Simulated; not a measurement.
What DFT gives for ZrW₂

```yaml
crystal:
  lattice:
    - [0.00000, 3.80890, 3.80890]
    - [3.80890, 0.00000, 3.80890]
    - [3.80890, 3.80890, 0.00000]
  atoms:
    - { symbol: W, position: [0.62500, 0.62500, 0.62500] }
    - { symbol: W, position: [0.12500, 0.62500, 0.62500] }
    - { symbol: W, position: [0.62500, 0.62500, 0.12500] }
    - { symbol: W, position: [0.62500, 0.12500, 0.62500] }
    - { symbol: Zr, position: [0.00000, 0.00000, 0.00000] }
    - { symbol: Zr, position: [0.25000, 0.25000, 0.25000] }
```

Level: PBE, no spin polarisation; 420 eV; 8×8×8 Γ-centred mesh; fermi-dirac occupations (width 0.1 eV); the program, fixed geometry.

(1) What does the stress say?

(2) How is the charge shared?

(3) Describe some of the short contacts.

(4) Is it stable against the elements?

(5) What happens at the Fermi level?

Origin: a database entry at a rescaled volume.

Results:

(1) The pressure is 3.2 GPa (compression positive), so with the atoms held at these fractions the cell would first expand.

(2) Bader charges in e: Zr +1.39, W -0.69. In the mean Zr gives up most and W takes most.

(3) W–W at 2.69 Å: least valence density 0.44 e/Å³ and ELF 0.33 there. W–Zr at 3.16 Å: least valence density 0.21 e/Å³ and ELF 0.26 there. Zr–Zr at 3.30 Å: least valence density 0.14 e/Å³ and ELF 0.16 there. These are pseudo-fields; inside the PAW spheres they differ from the all-electron ones.

(4) -0.14 eV an atom against the elements' usual phases (free molecules for gases, crystals otherwise, with no correction for O₂ or N₂), so it is bound against them; other compounds may still compete. Relaxing would lower it.

(5) It is a metal, with about 2.8 states/eV a cell as the mean within 0.25 eV of the Fermi level, mostly W d (57 %) and Zr d (29 %).

Run time: the run behind this (6 atoms in its input) took 50 s (wall time) on one thread (processor not recorded). The program was a development build.
